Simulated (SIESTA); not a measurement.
AgAu:

```xyz
2
Lattice="1.4576 0.8415 4.7306 -1.4576 0.8415 4.7306 0.0000 -1.6831 4.7306" Properties=species:S:1:pos:R:3 pbc="T T T"
Au    0.0000    0.0000    7.0960
Ag    0.0000    0.0000    0.0000
```

The cell comes from a database or a generator and needn't be the stable form of this composition.

```yaml
Program: SIESTA 5.4.2
Task: single point
Functional: PBEsol
Potentials_or_basis: PseudoDojo 0.4 standard (PBEsol files)
Basis: DZP (energy shift 0.003 Ry; two zetas on semicore shells)
Grid_cutoff: 800 Ry
Energy_shift: 0.003 Ry
k_mesh: 11 × 11 × 11
Occupations: fermi-dirac, width 0.05 eV
Spin: no spin polarisation
```

On this cell: pressure -3.9 GPa; largest force under 0.003 eV/Å; band gap on the k mesh none (metal or under the smearing width).

The same run follows on a disturbed copy (atoms moved at random, drawn with an rms of 0.05 Å):

```
Au Ag
1.0
     1.45759    0.84154    4.73064
    -1.45759    0.84154    4.73064
     0.00000   -1.68308    4.73064
Au Ag
1 1
Direct
  0.49194 0.49400 0.51934
  0.00090 0.99419 0.00243
```

What does the disturbed cell give?

The energy (extrapolated to zero smearing) moves by +2.9 meV/atom; pressure -3.7 GPa; largest force 0.277 eV/Å; band gap on the k mesh none (metal or under the smearing width).

Forces on the atoms (eV/Å):
```
Au   0.017  0.048 -0.272
Ag  -0.016 -0.048  0.272
```

Stress tensor (GPa, compression positive):
```
-4.37  0.01 -0.03
 0.01 -4.49 -0.06
-0.03 -0.06 -2.35
```

Caveats: short orbitals over semicore shells can move pressures by several GPa; the basis of atomic orbitals isn't converged, which shifts pressures, moduli and gaps.

Time and hardware: of two timed runs behind this (PBEsol single point; inputs of 2 atoms), the shorter took 2.5 min of wall time and the longer 2.6 min, on one thread of Arm Neoverse V1. Launch command: `siesta AgAu.fdf > AgAu.out 2>&1`. The hosts were shared with other jobs.
